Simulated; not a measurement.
**RbBr: a single-point run**

The task is a single-point run on RbBr. The structure is shown as the input types it.

The COD entry's cell or inner coordinates are ideal or old and differ from later refinements, so a difference from it is no clean test against experiment.

Program: an electronic-structure code. Level of theory: DFT, r2SCAN, PAW with the program's default frozen-core files, scalar-relativistic; levels and slopes on a fine mesh, independent-particle optical spectra. These are calculated values, not measurements.

### Step 1. The system as given

It takes space group Fm-3m (No. 225, cubic). The conventional cell has a = 6.923 Å, b = 6.923 Å, c = 6.923 Å, α = 90.00°, β = 90.00°, γ = 90.00°. Rb (site symmetry m-3m) has 6 Br at 3.46 Å as nearest neighbours. Around Br (site symmetry m-3m) lie 6 Rb at 3.46 Å.

Coordinates:

```xyz
2
Lattice="0.0000 3.4617 3.4617 3.4617 0.0000 3.4617 3.4617 3.4617 0.0000" Properties=species:S:1:pos:R:3 pbc="T T T"
Rb    0.0000    0.0000    0.0000
Br    3.4617    3.4617    3.4617
```

### Step 2. Running it

input.yaml reads:

```yaml
crystal:
  lattice:
    - [0.0, 3.46173422789, 3.46173422789]
    - [3.46173422789, 0.0, 3.46173422789]
    - [3.46173422789, 3.46173422789, 0.0]
  atoms:
    - { symbol: Rb, position: [0.0, 0.0, 0.0] }
    - { symbol: Br, position: [0.5, 0.5, 0.5] }
kpoints:
  mp_grid: { grid: [6, 6, 6] }
scf:
  occupations: { method: methfessel_paxton, width: 5.0 }
  max_iter: 50
hamiltonian:
  xc: r2scan
  pseudopotentials: { kind: paw }
output:
  forces: true
  stress: true
  eigenvalues: true
  eigenstates:
    nscf_kmesh: { grid: [10, 10, 10] }
    de_dk: true
    e_range: [-9, 14.89098441092]
  optics:
    e_range: [0, 30]
    de: 0.2
    sigma: 0.1
    bands: { spectra_wanted_up_to: 30 }
    nscf_kmesh: { grid: [10, 10, 10] }
checkpoint:
  write: ck
  write_wavefunctions: false
```

Command:

```console
> dft run input.yaml --threads 1 --pin off --max-ram 3072MiB --backend cpu --events-out ev --progress --plain --runs-dir out
```

Standard output, shortened:

```text
band count auto-derived: 34 (N_el = 16.0; filled up to band 8; 12 by the electrons, moments and atoms)
[...]
Pseudopotentials: kind: paw
Pseudopotential: Rb, paw, valence charge 9, recommended cutoff 500 eV (meta_gga), Rb.paw
Pseudopotential: Br, paw, valence charge 7, recommended cutoff 500 eV (meta_gga), Br.paw
Functional definition: r2SCAN
[...]
Crystal: 2 atoms, lattice volume = 82.968 Å³
Basis set: ecut = 500 eV, 2085 PW (Γ), exchange–correlation on 144×144×144 points (64 copies of the dense FFT grid, shifted against one another)
Bands: 34, of which v1, the nominal top of the filled ones, is band 8 counted from 1 (7 counted from 0)
Symmetry: 48 space group operations
Space group: Fm-3m (ITA 225), of the structure as read, at distance tolerance 4.4e-5 Å
k-points: 16 of 216
[...]
SCF iter   1: F=—  HF=-6072.500647 eV  |F-HF|=—  |Δ(HF+E_count)|=         —  Δρ=4.52e-3  dr2=4.23e-2  dr2_τ=3.54e-3  ethr=1.77e-3  ⟨swp⟩=7.9  Hψ=3421  notcnv=0
[...]
SCF iter   8: F=-6072.512523 eV  HF=-6072.512523 eV  |F-HF|=2.09e-11  |Δ(HF+E_count)|=  2.66e-10  S|Δr|=    0.00e0  Δρ=1.37e-7  dr2=9.04e-12  dr2_τ=6.28e-13  ethr=1.00e-12  ⟨swp⟩=7.3  Hψ=3407  notcnv=0
[...]
NSCF: frozen V_eff on 47 k-points
[...]
NSCF: frozen V_eff on 1 k-points
NSCF: frozen V_eff on 1 k-points
NSCF: frozen V_eff on 47 k-points
[...]
SCF converged after 8 iterations
Stability not checked: this state was not tested for a lower state beside it, because cold or Methfessel-Paxton smearing, or corrected tetrahedra, fill the levels in a way that the test cannot read (fill_not_monotonic; see scf.lower_state_search)
Free energy (F): -6072.512523 eV
[...]
E sigma→0 (E₀):  -6073.628903 eV
Entropy (-TS):   4.465519 eV (2232.760 meV/atom)
Fermi energy:    4.722011 eV
Step filling:    the computed levels leave a gap of 4.7340 eV = 0.9 smearing widths at the electron count; against every level under it full and every level over it empty, smearing changes F+E_penalty+E_count by +2317.810 meV and its σ→0 estimate by +1201.431 meV
[...]
--- Forces (eV/Å), atoms counted from 1 ---
  atom   1  Rb    -0.00000000     0.00000000     0.00000000
  atom   2  Br     0.00000000    -0.00000000     0.00000000
[...]
--- Stress (GPa, compression-positive) ---
       -2.040839       0.000000      -0.000000
        0.000000      -2.040839      -0.000000
       -0.000000      -0.000000      -2.040839
  P = ⅓ Tr σ = -2.0408 GPa (-20.408 kbar)
--- Band table (eV; the first three rows and the last of 16) ---
[...]
--- Fermi surface from the table of eigenstates not read: on its mesh, or on one of the eight of every second point, the electrons fill whole bands (an insulator's do; a metal wants a denser output.eigenstates.nscf_kmesh) ---
```

It took 3.1 min on 1 thread of Arm Neoverse V2, shared host; peak memory 1.2 GiB.

### Step 3. Checking the result

The run converged and reported no error. Convergence says nothing about whether the input makes sense.

The suspect setting: scf.occupations.method is methfessel_paxton; scf.occupations.width is 5.0. Occupations are smeared over electronvolts, wider than many features of the bands.

To check: delete scf.occupations.width (the default then holds) and set scf.occupations.method to fixed.

### Step 4. A check with that setting changed

Other changes include scf.max_iter.

input.yaml: that of step 2 with these lines changed.

```diff
@@ -11,4 +11,3 @@
 scf:
-  occupations: { method: methfessel_paxton, width: 5.0 }
-  max_iter: 50
+  occupations: { method: fixed }
 hamiltonian:
```

Command:

```console
> dft run input.yaml --threads 1 --pin off --max-ram 3072MiB --backend cpu --events-out ev --progress --plain --runs-dir out
```

Excerpt of the output:

```text
[...]
Basis set: ecut = 500 eV, 2085 PW (Γ), exchange–correlation on 144×144×144 points (64 copies of the dense FFT grid, shifted against one another)
[...]
k-points: 16 of 216
[...]
SCF iter   1: F=—  HF=-6074.816196 eV  |F-HF|=—  |Δ(HF+E_count)|=         —  Δρ=2.48e-3  dr2=2.39e-3  dr2_τ=2.64e-3  ethr=1.77e-3  ⟨swp⟩=6.4  Hψ=1143  notcnv=0  defer=27
preconditioner: auto → none  [insulator: Δε(μ)=4.983 eV  Ē_g=14.147 eV  n_scr=14 (ndim 8)  ℏωp=15.3 eV  f_vac=0.087  ε∞_Penn≈2.2]
SCF iter   2: F=—  HF=-6074.832722 eV  |F-HF|=—  |Δ(HF+E_count)|=   1.65e-2  Δρ=1.37e-3  dr2=4.50e-4  dr2_τ=8.75e-5  ethr=1.49e-5  ⟨swp⟩=3.3  Hψ=527  notcnv=0  defer=30
[...]
SCF iter   7: F=—  HF=-6074.833001 eV  |F-HF|=—  |Δ(HF+E_count)|=   2.41e-9  Δρ=4.77e-7  dr2=8.34e-11  dr2_τ=4.21e-12  ethr=1.45e-11  ⟨swp⟩=2.0  Hψ=303  notcnv=0  defer=12
SCF iter   8: F=-6074.833001 eV  HF=-6074.833001 eV  |F-HF|=9.09e-13  |Δ(HF+E_count)|=  7.28e-12  Δρ=8.25e-8  dr2=3.13e-12  dr2_τ=3.00e-13  ethr=1.00e-12  ⟨swp⟩=9.8  Hψ=1349  notcnv=0
[...]
SCF converged after 8 iterations
Free energy (F): -6074.833001 eV
[...]
E sigma→0 (E₀):  -6074.833001 eV
Fermi energy:    0.615434 eV
[...]
  P = ⅓ Tr σ = 0.0150 GPa (0.150 kbar)
[...]
```

Wall time 82 s (1 thread of Arm Neoverse V2, shared host); peak memory 1 GiB.

| run | ending | energy change | pressure (GPa) | gap (eV) | force (eV/Å) | cycles | time |
| --- | --- | --- | --- | --- | --- | --- | --- |
| first try | converged | +602.0 meV/atom (σ→0) | -2.0 | 4.73 | 0.00 | 8 | 3.1 min |
| second try | converged | 0 | 0.0 | 4.89 | 0.00 | - | 82 s |

### Step 5. Results

```
                           quantity                    value
                          first try  converged, 8 SCF cycles
                 fault in the input    smearing far too wide
                         second try  converged, 8 SCF cycles
energy (zero set by the potentials)            -6074.8330 eV
                           pressure                 0.02 GPa
                    gap on the mesh                  4.89 eV
                      largest force               0.000 eV/Å
```

In words: Both runs converge, but the first lies +602.0 meV/atom from the second (σ→0 energies, a poor extrapolation at such a width); on mending, the pressure goes from -2.0 to 0.0 GPa, the gap on the mesh goes from 4.73 to 4.89 eV. The second, on usual settings, is the one to trust of the two, though its own convergence isn't tested here.

These are semilocal Kohn-Sham gaps, which aren't the measured quantity. Such gaps usually fall short of the measured ones.
